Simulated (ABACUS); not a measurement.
# BeTe: equation of state with PBE

The system is BeTe.

```
Te Be
1.0
     0.00000    2.77000    2.77000
     2.77000    0.00000    2.77000
     2.77000    2.77000    0.00000
Te Be
1 1
Cartesian
  4.1550 4.1550 4.1550
  0.0000 0.0000 0.0000
```

```yaml
Program: ABACUS 3.10.1
Task: equation of state
Functional: PBE
Potentials_or_basis: PseudoDojo NC SR 0.4.1 PBE standard
Cutoff: 1211 eV
Density_cutoff: 4844 eV
Basis: plane waves
k_mesh: 8 × 8 × 8
Occupations: fermi-dirac, width 0.05 eV
Spin: no spin polarisation
```

The equilibrium volume is 22.77 Å³/atom (rough: see the caveat). The bulk modulus is 57 GPa (rough).

Energy against volume, from the lowest point:
| volume (Å³/atom) | energy (meV/atom) |
| --- | --- |
| 19.979 | 74.57 |
| 20.404 | 51.59 |
| 20.829 | 33.37 |
| 21.254 | 19.48 |
| 21.679 | 9.52 |
| 22.104 | 3.13 |
| 22.529 | 0.00 |

All runs of the series together: 23 s on 4 threads of AMD EPYC 9R45 96-Core Processor (Zen 5) (shared host).

Caveat: the minimum lies near or beyond the end of the volumes run. The run has no spin-orbit coupling, so splittings on Te are missing.
